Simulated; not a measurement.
This script for a convergence test of the plane-wave cutoff of TiB, space group F-43m with the program through its Python package holds a mistake.

`tib.py`:
```python
"""Cutoff test for TiB."""

import dft as az
import pandas as pd

cell = (
    az.Lattice.of((0.0, 2.101, 2.101), (2.101, 0.0, 2.101), (2.101, 2.101, 0.0))
    .atom("Ti", (0.25, 0.25, 0.25))
    .atom("B", (0.0, 0.0, 0.0))
)

model = (
    cell.calculation()
    .functional("PBEsol")
    .kpoints(9, 9, 9)
    .occupations("fermi_dirac", width=5.0)
    .scf(max_iterations=70)
)

rows = []
for value in [250, 350, 450, 550]:
    summary = model.basis(value).run().report
    rows.append((value, summary["free_energy_ev"] / len(summary["lattice"]["sites"]), summary["n_iterations"], summary["n_pw"]))

table = pd.DataFrame(rows, columns=["cutoff (eV)", "F/atom (eV)", "iterations", "plane waves"])
print(table.round(5).to_string(index=False))

# the last row is the reference
for row in rows[:-1]:
    shift = 1000 * (row[1] - rows[-1][1])
    print(f"{row[0]}: {shift:+.2f} meV/atom" + ("  (within 1 meV)" if abs(shift) < 1 else ""))
```

```console
$ python tib.py
DeckWarning: basis.ecutwfc = 250 eV is below the records' recommended 420 eV, and the density's cutoff is lower with it unless basis.ecutrho_ratio is high enough to keep the records' density cutoff: compare with a run at a higher cutoff
DeckWarning: basis.ecutwfc = 350 eV is below the records' recommended 420 eV, and the density's cutoff is lower with it unless basis.ecutrho_ratio is high enough to keep the records' density cutoff: compare with a run at a higher cutoff
 cutoff (eV)  F/atom (eV)  iterations  plane waves
         250  -1327.29479           6          169
         350  -1327.84156           6          283
         450  -1327.85168           6          411
         550  -1327.85258           6          537
250: +557.78 meV/atom
350: +11.02 meV/atom
450: +0.90 meV/atom  (within 1 meV)
```
(Warnings from the package without file and line.)

No error stopped it. What is wrong with the input all the same?

The fault: the smearing width is far too large. Mended:

```diff
--- before
+++ after
@@ -15,3 +15,3 @@
     .kpoints(9, 9, 9)
-    .occupations("fermi_dirac", width=5.0)
+    .occupations("fermi_dirac", width=0.1)
     .scf(max_iterations=70)
```

The mended script runs so:

```console
$ python tib.py
DeckWarning: basis.ecutwfc = 250 eV is below the records' recommended 420 eV, and the density's cutoff is lower with it unless basis.ecutrho_ratio is high enough to keep the records' density cutoff: compare with a run at a higher cutoff
DeckWarning: basis.ecutwfc = 350 eV is below the records' recommended 420 eV, and the density's cutoff is lower with it unless basis.ecutrho_ratio is high enough to keep the records' density cutoff: compare with a run at a higher cutoff
 cutoff (eV)  F/atom (eV)  iterations  plane waves
         250  -1310.61873           6          169
         350  -1311.14442           6          283
         450  -1311.15583           6          411
         550  -1311.15644           6          537
250: +537.72 meV/atom
350: +12.02 meV/atom
450: +0.61 meV/atom  (within 1 meV)
```
(Warnings from the package without file and line.)

Caveats:
- Spin is left out of this run.
- The mesh is modest for a metal, so energies can be off by several to tens of meV an atom and pressures by half a GPa or more; differences at equal mesh fare better.
- The starting cell is as deposited in a crystallographic database; the results hold for this polymorph, which needn't be the stable one.
- Shifts are counted from the last row, which is itself no proven limit.
- Finished in 4.1 s on 1 thread of Arm Neoverse V1, on a shared host, peak memory 0.39 GiB.

(Lines on the test bed's own set-up are left out of the output.)
